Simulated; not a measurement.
A plane-wave DFT run (scalar-relativistic PAW potentials unless the input names others): input and command.

```yaml
crystal:
  lattice:
    - [-1.856687168, 1.856687168, 1.856687168]
    - [1.856687168, -1.856687168, 1.856687168]
    - [1.856687168, 1.856687168, -1.856687168]
  atoms:
    - { symbol: mg, position: [0.0, 0.0, 0.0] }
basis:
  ecutwfc: 420
kpoints:
  mp_grid: { grid: [16, 16, 16] }
hamiltonian:
  xc: pbe
scf:
  occupations: { method: gaussian, width: 0.1 }
  max_iter: 60
output:
  forces: true
  eigenvalues: true
  stress: true
```

```bash
dft run input.yaml --threads 1 --pin off --max-ram 1331MiB --backend cpu --events-out ev --progress --plain --runs-dir out
```

Task: What is wrong with this input?

Result: The program refuses it, because of an unknown element (crystal.atoms[0].symbol: "Mg" → "mg"). With the sound run's settings it is accepted.

Abridged log:
```
Error: YAML parse error: error: line 7 column 17: `mg` is not an element symbol (H … Og, case-exact)
 --> <input>:7:17
  |
5 |     - [1.856687168, 1.856687168, -1.856687168]
6 |   atoms:
7 |     - { symbol: mg, position: [0.0, 0.0, 0.0] }
  |                 ^ `mg` is not an element symbol (H … Og, case-exact)
8 | basis:
9 |   ecutwfc: 420
  |
```